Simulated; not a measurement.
## Zn under changes of volume

One of the cells (14.444 Å³/atom); the others are scaled copies at fixed shape and fractional positions:

```
CELL_PARAMETERS angstrom
2.26817 -1.30849 0.00000
2.26817 1.30849 0.00000
-1.59172 0.00000 7.30041
ATOMIC_POSITIONS crystal
Zn 0.77802 0.77802 0.33450
Zn 0.22198 0.22198 0.66550
Zn 0.00000 0.00000 0.00000
```

This isn't the form of Zn at room conditions, which is hcp.

```yaml
Program: an electronic-structure code
Functional: r2SCAN
Potentials_or_basis: all-electron LAPW, scalar-relativistic
Cutoff: 256 eV (chosen from the basis error)
Basis_error_allowed: 0.002 eV/atom
k_mesh: 12 × 12 × 4
Occupations: fermi-dirac, width 0.05 eV
Spin: no spin polarisation
```

```csv
volume (Å³/atom),energy over the lowest point (meV/atom),pressure (GPa),largest force (eV/Å)
13.578,15.51,6.3,0.012
13.867,6.42,3.9,0.009
14.156,1.40,1.8,0.007
14.444,0.00,-0.1,0.005
14.733,?,?,?
15.022,6.48,-3.3,0.004
15.311,13.61,-4.6,0.005
```

Task: What does the run at 14.733 Å³/atom give?

Result: Energy over the lowest point 1.84 meV/atom; pressure -1.8 GPa; largest force 0.004 eV/Å.

Worked out: A Birch-Murnaghan fit of order 3 (a polynomial in V^(-2/3)) to the other rows has its minimum at 14.42 Å³/atom with B0 = V·E''(V) = 89 GPa and B' = 5.1 at fixed shape and positions, which overstates the stiffness. It gives 1.82 meV/atom at 14.733 Å³/atom, against the run's 1.84, and -dE/dV = -1.8 GPa, against -1.8.

Energies are extrapolated to zero smearing.

Timing: 7 timed runs behind this (r2SCAN single point; inputs of 3 atoms) took 18 s of wall time each, on 2 threads of Intel Xeon 6975P-C (Granite Rapids). Launch command: `dft run input.yaml --threads 2 --pin off --max-ram 8192MiB --backend cpu --events-out ev --progress --plain --runs-dir out`. The hosts were shared with other jobs. The program was a development build.
